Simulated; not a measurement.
## ZrSeS (P3m1)

Theory: DFT r2SCAN, scalar-relativistic, plane waves, PAW.

Cutoff 500 eV; k points 9×9×6 on the computed 3-atom cell (Γ-centred); Gaussian smearing, width 0.02 eV; no spin polarisation.

The structure is relaxed at this level of theory with its symmetry kept. Whether it is the stable form of this composition wasn't checked.

```cif
data_structure
_symmetry_space_group_name_H-M 'P3m1'
_symmetry_Int_Tables_number 156
_cell_length_a 3.7500
_cell_length_b 3.7500
_cell_length_c 6.2665
_cell_angle_alpha 90.000
_cell_angle_beta 90.000
_cell_angle_gamma 120.000
_cell_volume 76.31
loop_
_atom_site_label
_atom_site_type_symbol
_atom_site_symmetry_multiplicity
_atom_site_Wyckoff_symbol
_atom_site_fract_x
_atom_site_fract_y
_atom_site_fract_z
_atom_site_occupancy
Zr1 Zr 1 c 0.66667 0.33333 0.01248 1
Se1 Se 1 b 0.33333 0.66667 0.75486 1
S1 S 1 a 0.00000 0.00000 0.23266 1
```

- Space group: P3m1 (No. 156)
- Volume per atom: 25.44 Å³
- Formation energy from the elements' standard states (uncorrected): -1.689 eV/atom
- Generalised Kohn–Sham band gap: 1.01 eV, indirect from Γ to L
- Löwdin character of the top 1 eV of the valence band: Se 4p 57 %, S 3p 32 %, Zr 4d 9 %
- Löwdin character of the lowest 1 eV of the conduction band: Zr 4d 78 %, S 3p 9 %, Se 4p 8 %
- Electron masses at the edge by Cartesian direction of the standard setting (m_e; degenerate bands sorted by energy; no spin-orbit coupling): x: 0.30; y: 1.5; z: 1.7
- Hole masses at the edge by Cartesian direction of the standard setting (m_e; degenerate bands sorted by energy; no spin-orbit coupling): x: 0.37, 0.17; y: 0.37, 0.17; z: 4.0, 4.0
- Bader charges (e): Zr (1 in the cell) 2.12, Se (1 in the cell) -1.00, S (1 in the cell) -1.12

Each cell of ZrSeS holds layers, and where no dispersion correction was added their binding is poorly described.

Cost: 10 of the runs behind this (inputs of 2 to 32 atoms) took 20 s to 2.5 min of wall time each (median 1.7 min), on 1 to 10 threads of Intel Xeon Platinum 8259CL (Skylake/Cascade Lake), where recorded. For example: r2SCAN single point, 1.8 min on one thread; r2SCAN fixed-volume relaxation (4 runs), 99 s to 2.5 min each on one thread; r2SCAN cell relaxation, 2.4 min on one thread. The times give a sense of scale, and aren't a controlled comparison. Some hosts were shared with other jobs. The program was a development build.
